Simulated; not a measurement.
GaAgTeSe (I2_12_12_1) from a database of computed structures at its r2SCAN geometry, run in a plane-wave code at 2 levels of theory. Calculated for a static, non-magnetic cell.

The r2SCAN input:
```yaml
crystal:
  lattice:
    - [-3.0493203936, 3.1546109965, 5.7593675487]
    - [3.0493203936, -3.1546109965, 5.7593675487]
    - [3.0493203936, 3.1546109965, -5.7593675487]
  atoms:
    - { symbol: Ga, position: [0.1314206197, 0.3814206197, 0.75] }
    - { symbol: Ga, position: [0.3685793803, 0.1185793803, 0.25] }
    - { symbol: Ag, position: [0.6397197526, 0.8897197526, 0.75] }
    - { symbol: Ag, position: [0.8602802474, 0.6102802474, 0.25] }
    - { symbol: Te, position: [0.25, 0.0139870005, 0.7639870005] }
    - { symbol: Te, position: [0.75, 0.4860129995, 0.7360129995] }
    - { symbol: Se, position: [0.4619904803, 0.75, 0.2119904803] }
    - { symbol: Se, position: [0.0380095197, 0.25, 0.2880095197] }
kpoints:
  mp_grid: { grid: [6, 6, 6] }
  band_path:
    path:
      - [0.0, 0.0, 0.0]
      - [0.5, 0.5, -0.5]
      - [0.3200803941, 0.6799196059, -0.3200803941]
      - [-0.3200803941, 0.3200803941, 0.3200803941]
      - [0.3250035888, -0.3250035888, 0.3250035888]
      - [0.6749964112, 0.3250035888, -0.3250035888]
      - [0.0, 0.5, 0.0]
      - [0.25, 0.25, 0.25]
      - [0.5, 0.0, 0.0]
    npoints: 1
hamiltonian:
  xc: r2scan
scf:
  occupations: { method: fixed }
  n_extra_bands: 6
output:
  forces: true
  stress: true
  eigenvalues: true
```

Main results, then, where recorded, the levels near the gap in eV from the Fermi energy (columns number the bands from 0), one row a point of the path (Γ, X, F₂, Σ₀, Y₀, U₀, R, W, S):
```
Crystal: 8 atoms, lattice volume = 221.607 Å³
Symmetry: 4 space group operations
Space group: I212121 (ITA 24)
```
```
Basis set: ecut = 500 eV, 5597 PW (Γ)
Bands: 70, of which v1, the nominal top of the filled ones, is band 64 counted from 1 (63 counted from 0)
k-points: 46 of 216 (time reversal used)
Free energy (F): -47737.741049 eV
Fermi energy:    7.493080 eV
--- Forces (eV/Å), atoms counted from 1 ---
  atom   1  Ga      0.00000      0.00000      0.00146
  atom   2  Ga      0.00000      0.00000    -0.00146
  atom   3  Ag      0.00000      0.00000    -0.00111
  atom   4  Ag      0.00000      0.00000      0.00111
  atom   5  Te    -0.00080      0.00000      0.00000
  atom   6  Te      0.00080      0.00000      0.00000
  atom   7  Se      0.00000    -0.00030      0.00000
  atom   8  Se      0.00000      0.00030      0.00000
--- Stress (GPa, compression-positive) ---
       -0.007274       0.000000       0.000000
        0.000000      -0.006077       0.000000
        0.000000       0.000000      -0.009536
  P = ⅓ Tr σ = -0.0076 GPa (-0.076 kbar)
```
```tsv
band_59	band_60	band_61	band_62	band_63	band_64	band_65	band_66
-2.095	-1.753	-0.230	-0.064	0.000	0.791	2.611	2.761
-1.524	-1.430	-1.388	-1.065	-0.417	2.275	2.346	2.780
-2.083	-1.826	-1.211	-0.550	-0.465	2.334	2.648	3.199
-2.083	-1.826	-1.211	-0.550	-0.465	2.334	2.648	3.199
-1.819	-1.756	-1.347	-0.882	-0.238	2.339	2.737	3.048
-1.819	-1.756	-1.347	-0.882	-0.238	2.339	2.737	3.048
-2.028	-1.670	-1.258	-0.798	-0.477	2.454	2.819	3.789
-1.489	-1.170	-1.170	-0.449	-0.449	2.033	2.033	3.329
-1.616	-1.603	-1.514	-0.853	-0.437	2.387	2.830	3.756
```

The r2SCAN gap is direct at Γ: 0.79 eV.

Question: In the first input these blocks are replaced (the band path and keys that only write files left aside):
```yaml
kpoints:
  mp_grid: { grid: [4, 4, 4] }
hamiltonian:
  xc: pbe0
```
What comes out?

Answer:
```
Basis set: ecut = 420 eV, 4307 PW (Γ)
Bands: 70, of which v1, the nominal top of the filled ones, is band 64 counted from 1 (63 counted from 0)
k-points: 18 of 64 (time reversal used)
hybrid outer 1: dexx = +7.262e-2 eV, tail = 4.06e-4 eV
hybrid outer 2: dexx = +6.292e-6 eV, tail = 1.87e-7 eV, Δε = 3.40e-3 eV, ΔF = 1.01e-2 eV/Å
hybrid outer 3: dexx = +7.784e-9 eV, tail = 1.66e-9 eV, Δε = 2.20e-4 eV, ΔF = 2.30e-4 eV/Å
Free energy (F): -47664.979850 eV
Fermi energy:    6.844741 eV
--- Forces (eV/Å), atoms counted from 1 ---
  atom   1  Ga      0.00000      0.00000    -0.01418
  atom   2  Ga      0.00000      0.00000      0.01418
  atom   3  Ag      0.00000      0.00000    -0.02532
  atom   4  Ag      0.00000      0.00000      0.02532
  atom   5  Te      0.08264      0.00000      0.00000
  atom   6  Te    -0.08264      0.00000      0.00000
  atom   7  Se      0.00000    -0.07392      0.00000
  atom   8  Se      0.00000      0.07392      0.00000
--- Stress (GPa, compression-positive) ---
        0.201684       0.000000       0.000000
        0.000000       0.210692       0.000000
        0.000000       0.000000       0.241772
  P = ⅓ Tr σ = 0.2180 GPa (2.180 kbar)
```
```tsv
band_59	band_60	band_61	band_62	band_63	band_64	band_65	band_66
-2.305	-1.912	-0.216	-0.040	0.000	1.880	3.742	4.016
-1.757	-1.692	-1.547	-1.132	-0.472	3.491	3.602	3.905
-2.301	-1.978	-1.336	-0.606	-0.545	3.561	3.917	4.368
-2.301	-1.978	-1.336	-0.606	-0.545	3.561	3.917	4.368
-1.985	-1.900	-1.502	-0.968	-0.302	3.566	4.047	4.196
-1.985	-1.900	-1.502	-0.968	-0.302	3.566	4.047	4.196
-2.229	-1.791	-1.314	-0.908	-0.568	3.715	4.085	5.004
-1.638	-1.307	-1.307	-0.486	-0.486	3.231	3.231	4.554
-1.779	-1.705	-1.632	-0.923	-0.531	3.645	4.105	4.974
```
The PBE0 gap is direct at Γ: 1.88 eV. The mean stress, +0.2 GPa, is small, and the program warns that its thresholds are loose for a hybrid's stress.

The hybrids run on coarser meshes, which limits their stresses and small splittings of levels.

Totals of different functionals can't be compared.

Spin-orbit coupling is left out, which matters wherever the heavy atoms make up the band edges.

Wall time of the runs with 8 atoms in the input: PBE band structure, 47 s; r2SCAN single point, 54 s; PBE relaxation, 2.1 min; r2SCAN relaxation, 4.4 min; PBE0 single point, 8 min. They ran on 4 threads of Arm Neoverse V1. Launch command: `dft run input.yaml --threads 4 --pin off --max-ram 5529MiB --backend cpu --events-out ev --progress --plain --runs-dir out`. Each time covers all that its run computed. The hosts were shared, so the times are rough. The program was a development build.
